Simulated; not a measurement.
**YTe: enthalpy against pressure**

YTe, Fm-3m, a = 6.168 Å. The structure is a COD entry; whether it is the stable form wasn't checked. The program: PBE, PAW, 420 eV, Γ-centred 12×12×12 mesh on 2 atoms, Gaussian smearing 0.10 eV; no spin polarisation. Cell and atoms are relaxed at each pressure, and no other structure is tried, so the rows at high pressure may lie past a change of phase. y is the enthalpy over the state at zero pressure; there V0 = 29.332 Å³/atom. The pressures are the targets, met within 0.03 GPa.

| P (GPa) | y (eV/atom) |
| --- | --- |
| -3.0 | -0.5637 |
| 0.0 | 0.0000 |
| 3.0 | 0.5369 |
| 8.0 | 1.3866 |
| 15.0 | 2.5044 |
| 30.0 | ? |
| 60.0 | 8.6056 |

Task: Fit y = c1 P + c2 P² + c3 P³ to the other rows, say what c1 and c2 mean, and predict the missing value.

Result: Least squares on the rows shown. y = 0.18286 P − 0.0012039 P² + 9.1105×10⁻⁶ P³. Since dH/dP = V, c1 is V0: 0.18286 eV/GPa × 160.2 = 29.294 Å³ against 29.332; c2 = −V0/(2B0) gives B0 = 76 GPa, where a Birch–Murnaghan fit to the volumes of the same runs (not shown) gives 62 GPa: a cubic over this range folds the higher terms into c2. Above P = −c2/(3 c3) = 44 GPa the cubic's slope, the volume, would rise with pressure, so the form fails there. At P = 30.0 the fit asked for gives 4.6483 eV/atom. The run gave 4.7038 eV/atom, so the fit is 0.0555 eV/atom too low, 0.61 % of the span of the series, against an rms of 0.0027 eV/atom on the fitted rows. With a term in P⁴ added, a fit to the same known rows predicts 4.7488 eV/atom, which misses by about as much or more on the other side: the known rows don't fix the higher terms.

The mesh isn't the same in all rows (12×12×12, 14×14×14).

Time and hardware: 7 of the runs behind this (inputs of 2 atoms) took 9.7 to 28 s of wall time each (median 18 s), on 1 to 2 threads of Arm Neoverse V2 (where recorded). Of these: PBE cell relaxation, 9.7 s on 2 threads. Some hosts were shared, so the times are rough. The program was a development build.
